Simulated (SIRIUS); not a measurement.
# TiRh (P4/mmm) in SIRIUS: equation of state, part 4 of 4

SIRIUS 7.12.0.

## 7. Equation of state, PBEsol, 15.85 Å³/atom (volume scaled by 1.06)

File sirius.json:

```json
{
  "control": {
    "processing_unit": "cpu",
    "std_evp_solver_name": "lapack",
    "gen_evp_solver_name": "lapack",
    "verbosity": 2,
    "print_forces": false,
    "ortho_rf": true,
    "use_second_variation": true,
    "rmt_max": 3.0,
    "num_bands_to_print": 24,
    "save_wf": true
  },
  "parameters": {
    "electronic_structure_method": "full_potential_lapwlo",
    "xc_functionals": ["XC_GGA_X_PBE_SOL", "XC_GGA_C_PBE_SOL"],
    "core_relativity": "dirac",
    "valence_relativity": "iora",
    "num_fv_states": 26,
    "smearing": "fermi_dirac",
    "smearing_width": 0.0018374661,
    "pw_cutoff": 20,
    "gk_cutoff": 3.7,
    "lmax_apw": 11,
    "lmax_rho": 8,
    "lmax_pot": 8,
    "num_mag_dims": 0,
    "auto_rmt": 0,
    "ngridk": [9, 9, 8],
    "shiftk": [0, 0, 0],
    "num_dft_iter": 80,
    "energy_tol": 1e-07,
    "density_tol": 1e-05,
    "use_symmetry": true
  },
  "settings": {"tol_ne": 1e-10},
  "iterative_solver": {"type": "exact"},
  "mixer": {"type": "anderson", "beta": 0.5, "max_history": 8},
  "unit_cell": {
    "lattice_vectors": [[5.7572454948, 0.0, 0.0], [0.0, 5.7572454948, 0.0], [0.0, 0.0, 6.4547431082]],
    "atom_types": ["Rh", "Ti"],
    "atom_files": {"Rh": "Rh.json", "Ti": "Ti.json"},
    "atoms": {"Rh": [[0.0, 0.0, 0.0]], "Ti": [[0.5, 0.5, 0.5]]}
  }
}
```

File Rh.json:

```json
{
  "name": "rhodium",
  "symbol": "Rh",
  "number": 45,
  "mass": 102.9055,
  "rmin": 1e-06,
  "rmt": 2.53,
  "nrmt": 800,
  "rinf": 15.89,
  "core": "1s2s2p3s3p3d",
  "valence": [
    {"basis": [{"enu": 0.12, "dme": 0, "n": 0, "auto": 0}, {"enu": 0.12, "dme": 1, "n": 0, "auto": 0}]},
    {"l": 0, "n": 1, "basis": [{"enu": 0.22, "dme": 0, "n": 0, "auto": 0}]},
    {"l": 1, "n": 2, "basis": [{"enu": 0.22, "dme": 0, "n": 0, "auto": 0}]},
    {"l": 2, "n": 3, "basis": [{"enu": 0.22, "dme": 0, "n": 0, "auto": 0}]},
    {"l": 3, "n": 4, "basis": [{"enu": 0.22, "dme": 0, "n": 0, "auto": 0}]}
  ],
  "lo": [
    {"l": 0, "basis": [{"enu": 0.22, "dme": 0, "n": 0, "auto": 0}, {"enu": 0.22, "dme": 1, "n": 0, "auto": 0}]},
    {
      "l": 0,
      "basis": [{"enu": -2.6364, "dme": 0, "n": 4, "auto": 1}, {"enu": -2.6364, "dme": 1, "n": 4, "auto": 1}]
    },
    {
      "l": 0,
      "basis": [{"enu": -2.6364, "dme": 1, "n": 4, "auto": 1}, {"enu": 0.22, "dme": 0, "n": 0, "auto": 0}]
    },
    {"l": 0, "basis": [{"enu": 0.22, "dme": 0, "n": 0, "auto": 0}, {"enu": 2.7196, "dme": 0, "n": 0, "auto": 0}]},
    {"l": 1, "basis": [{"enu": 0.22, "dme": 0, "n": 0, "auto": 0}, {"enu": 0.22, "dme": 1, "n": 0, "auto": 0}]},
    {
      "l": 1,
      "basis": [{"enu": -1.4662, "dme": 0, "n": 4, "auto": 1}, {"enu": -1.4662, "dme": 1, "n": 4, "auto": 1}]
    },
    {
      "l": 1,
      "basis": [{"enu": -1.4662, "dme": 1, "n": 4, "auto": 1}, {"enu": 0.22, "dme": 0, "n": 0, "auto": 0}]
    },
    {"l": 1, "basis": [{"enu": 0.22, "dme": 0, "n": 0, "auto": 0}, {"enu": 3.0946, "dme": 0, "n": 0, "auto": 0}]},
    {"l": 2, "basis": [{"enu": 0.22, "dme": 0, "n": 0, "auto": 0}, {"enu": 0.22, "dme": 1, "n": 0, "auto": 0}]},
    {"l": 2, "basis": [{"enu": 0.22, "dme": 1, "n": 0, "auto": 0}, {"enu": 0.22, "dme": 2, "n": 0, "auto": 0}]},
    {"l": 2, "basis": [{"enu": 0.22, "dme": 0, "n": 0, "auto": 0}, {"enu": 2.6572, "dme": 0, "n": 0, "auto": 0}]},
    {"l": 3, "basis": [{"enu": 0.22, "dme": 0, "n": 0, "auto": 0}, {"enu": 0.22, "dme": 1, "n": 0, "auto": 0}]},
    {"l": 3, "basis": [{"enu": 0.22, "dme": 0, "n": 0, "auto": 0}, {"enu": 2.9384, "dme": 0, "n": 0, "auto": 0}]}
  ],
  "free_atom": [... radial grid and density of the free atom, the start of the SCF ...]
}
```

File Ti.json:

```json
{
  "name": "titanium",
  "symbol": "Ti",
  "number": 22,
  "mass": 47.867,
  "rmin": 1e-06,
  "rmt": 2.38,
  "nrmt": 800,
  "rinf": 17.51,
  "core": "1s2s2p",
  "valence": [
    {"basis": [{"enu": 0.12, "dme": 0, "n": 0, "auto": 0}, {"enu": 0.12, "dme": 1, "n": 0, "auto": 0}]},
    {"l": 0, "n": 1, "basis": [{"enu": 0.22, "dme": 0, "n": 0, "auto": 0}]},
    {"l": 1, "n": 2, "basis": [{"enu": 0.22, "dme": 0, "n": 0, "auto": 0}]},
    {"l": 2, "n": 3, "basis": [{"enu": 0.22, "dme": 0, "n": 0, "auto": 0}]},
    {"l": 3, "n": 4, "basis": [{"enu": 0.22, "dme": 0, "n": 0, "auto": 0}]}
  ],
  "lo": [
    {"l": 0, "basis": [{"enu": 0.22, "dme": 0, "n": 0, "auto": 0}, {"enu": 0.22, "dme": 1, "n": 0, "auto": 0}]},
    {
      "l": 0,
      "basis": [{"enu": -1.9003, "dme": 0, "n": 3, "auto": 1}, {"enu": -1.9003, "dme": 1, "n": 3, "auto": 1}]
    },
    {
      "l": 0,
      "basis": [{"enu": -1.9003, "dme": 1, "n": 3, "auto": 1}, {"enu": 0.22, "dme": 0, "n": 0, "auto": 0}]
    },
    {"l": 0, "basis": [{"enu": 0.22, "dme": 0, "n": 0, "auto": 0}, {"enu": 3.0447, "dme": 0, "n": 0, "auto": 0}]},
    {"l": 1, "basis": [{"enu": 0.22, "dme": 0, "n": 0, "auto": 0}, {"enu": 0.22, "dme": 1, "n": 0, "auto": 0}]},
    {
      "l": 1,
      "basis": [{"enu": -1.0403, "dme": 0, "n": 3, "auto": 1}, {"enu": -1.0403, "dme": 1, "n": 3, "auto": 1}]
    },
    {
      "l": 1,
      "basis": [{"enu": -1.0403, "dme": 1, "n": 3, "auto": 1}, {"enu": 0.22, "dme": 0, "n": 0, "auto": 0}]
    },
    {"l": 1, "basis": [{"enu": 0.22, "dme": 0, "n": 0, "auto": 0}, {"enu": 3.4684, "dme": 0, "n": 0, "auto": 0}]},
    {"l": 2, "basis": [{"enu": 0.22, "dme": 0, "n": 0, "auto": 0}, {"enu": 0.22, "dme": 1, "n": 0, "auto": 0}]},
    {"l": 2, "basis": [{"enu": 0.22, "dme": 1, "n": 0, "auto": 0}, {"enu": 0.22, "dme": 2, "n": 0, "auto": 0}]},
    {"l": 2, "basis": [{"enu": 0.22, "dme": 0, "n": 0, "auto": 0}, {"enu": 2.974, "dme": 0, "n": 0, "auto": 0}]},
    {"l": 3, "basis": [{"enu": 0.22, "dme": 0, "n": 0, "auto": 0}, {"enu": 0.22, "dme": 1, "n": 0, "auto": 0}]},
    {"l": 3, "basis": [{"enu": 0.22, "dme": 0, "n": 0, "auto": 0}, {"enu": 3.2918, "dme": 0, "n": 0, "auto": 0}]}
  ],
  "free_atom": [... radial grid and density of the free atom, the start of the SCF ...]
}
```

File sirius_start.json:

```json
{
  "control": {
    "processing_unit": "cpu",
    "std_evp_solver_name": "lapack",
    "gen_evp_solver_name": "lapack",
    "verbosity": 1,
    "print_forces": false,
    "ortho_rf": true,
    "use_second_variation": true,
    "rmt_max": 3.0,
    "num_bands_to_print": 24,
    "save_wf": false
  },
  "parameters": {
    "electronic_structure_method": "full_potential_lapwlo",
    "xc_functionals": ["XC_LDA_X", "XC_LDA_C_PW"],
    "core_relativity": "dirac",
    "valence_relativity": "iora",
    "num_fv_states": 26,
    "smearing": "fermi_dirac",
    "smearing_width": 0.0055123983,
    "pw_cutoff": 20,
    "gk_cutoff": 2.96,
    "lmax_apw": 11,
    "lmax_rho": 8,
    "lmax_pot": 8,
    "num_mag_dims": 0,
    "auto_rmt": 0,
    "ngridk": [4, 4, 3],
    "shiftk": [0, 0, 0],
    "num_dft_iter": 30,
    "energy_tol": 0.01,
    "density_tol": 0.05,
    "use_symmetry": true
  },
  "settings": {"tol_ne": 1e-10},
  "iterative_solver": {"type": "exact"},
  "mixer": {"type": "anderson", "beta": 0.5, "max_history": 8},
  "unit_cell": {
    "lattice_vectors": [[5.7572454948, 0.0, 0.0], [0.0, 5.7572454948, 0.0], [0.0, 0.0, 6.4547431082]],
    "atom_types": ["Rh", "Ti"],
    "atom_files": {"Rh": "Rh.json", "Ti": "Ti.json"},
    "atoms": {"Rh": [[0.0, 0.0, 0.0]], "Ti": [[0.5, 0.5, 0.5]]}
  }
}
```

On the command line:

```sh
$ OMP_NUM_THREADS=1 sirius.scf --input=sirius_start.json --output=start.json
$ OMP_NUM_THREADS=1 sirius.scf --input=sirius.json --output=output.json --task=1
```

It took 86 s on 1 thread of Arm Neoverse V2, shared host; peak memory 0.55 GiB.

The run converged. Its results:

| Quantity | Value |
| --- | --- |
| Free energy | -153358.8603 eV |
| Band gap on the k mesh | none (metal or under the smearing width) |
| All electrons inside the program's atomic spheres | Rh 43.92; Ti 20.24 (radii Rh 2.53, Ti 2.38 bohr) |

## 8. Equation of state, PBEsol

Potentials or basis: all-electron FP-LAPW, apw+lo standard.

No new run: the results of the series are fitted here.

What came out:

* Equilibrium volume: 14.44 Å³/atom
* Bulk modulus at fixed shape and positions: 209 GPa
* Pressure derivative of the bulk modulus: 4.4

Energy against volume, from the lowest point:
| volume (Å³/atom) | energy (meV/atom) |
| --- | --- |
| 14.057 | 6.58 |
| 14.356 | 0.00 |
| 14.656 | 1.77 |
| 14.955 | 10.98 |
| 15.254 | 26.86 |
| 15.553 | 48.73 |
| 15.852 | 75.93 |

Caveat: the cell was scaled at fixed shape and fractional positions, which overstates the stiffness of a crystal with free parameters, most of all of layers and chains.
